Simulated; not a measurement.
# ZnSeO3: field gradients at two levels of theory

Cell: a computed structure from the Materials Project (it need not be an observed phase), atoms as given.

```cif
data_ZnSeO3
_symmetry_space_group_name_H-M 'Pnma'
_symmetry_Int_Tables_number 62
_cell_length_a 6.0040
_cell_length_b 7.8105
_cell_length_c 5.1358
_cell_angle_alpha 90.000
_cell_angle_beta 90.000
_cell_angle_gamma 90.000
loop_
_atom_site_label
_atom_site_type_symbol
_atom_site_symmetry_multiplicity
_atom_site_Wyckoff_symbol
_atom_site_fract_x
_atom_site_fract_y
_atom_site_fract_z
Zn Zn 4 b 0.0000 0.5000 0.5000
Se Se 4 c 0.9716 0.7500 0.0153
O9 O 8 d 0.1889 0.4219 0.8664
O17 O 4 c 0.0783 0.2500 0.3199
```

One atom of each set is listed.

First run. All values are calculated (DFT, PBE, plane waves and PAW, scalar-relativistic, 420 eV cutoff, Γ-centred 4×3×4 k-points, Fermi–Dirac smearing 0.02 eV), not measured.

```
site  V_zz (10²¹ V/m²)     η
  Zn             -4.13  0.57
  Se             -32.8  0.11
  O9             12.50  0.71
 O17             13.16  0.68
```

Second run. The same atoms and settings, except that the functional is r2SCAN and the cutoff is 500 eV.

(1) Given the first result, estimate the second.

Results:

(1) 

| site | V_zz | η | change of V_zz |
| --- | --- | --- | --- |
| Zn | -4.25 | 0.56 | -0.12 |
| Se | -35.1 | 0.10 | -2.29 |
| O9 | 13.38 | 0.65 | +0.88 |
| O17 | 14.03 | 0.63 | +0.87 |

The largest change of V_zz is on Se, from -32.8 to -35.1. In per cent, |V_zz| changes by +3 on Zn, +7 on Se, +7 on O (all sites that start above 0.5).

For the second run: At this cell the r2SCAN pressure is -7 GPa, so with r2SCAN the cell would shrink if it were relaxed. The entry's cell may itself be off. The largest force is 0.9 eV/Å, so the atoms aren't at the calculated equilibrium and relaxing them would move these values. With these PAW files V_zz is typically within 2 to 3 % of all-electron values, but misses above 10 % occur on Zn.

Time and hardware: of two timed runs behind this (inputs of 20 atoms), the shorter needed 54 s of wall time and the longer 1.9 min, on one thread of Arm Neoverse V1. Launch command: `dft run input.yaml --threads 1 --pin off --max-ram 2560MiB --backend cpu --events-out ev --progress --plain --runs-dir out`. The hosts were shared, so the times are rough. The program was a development build.
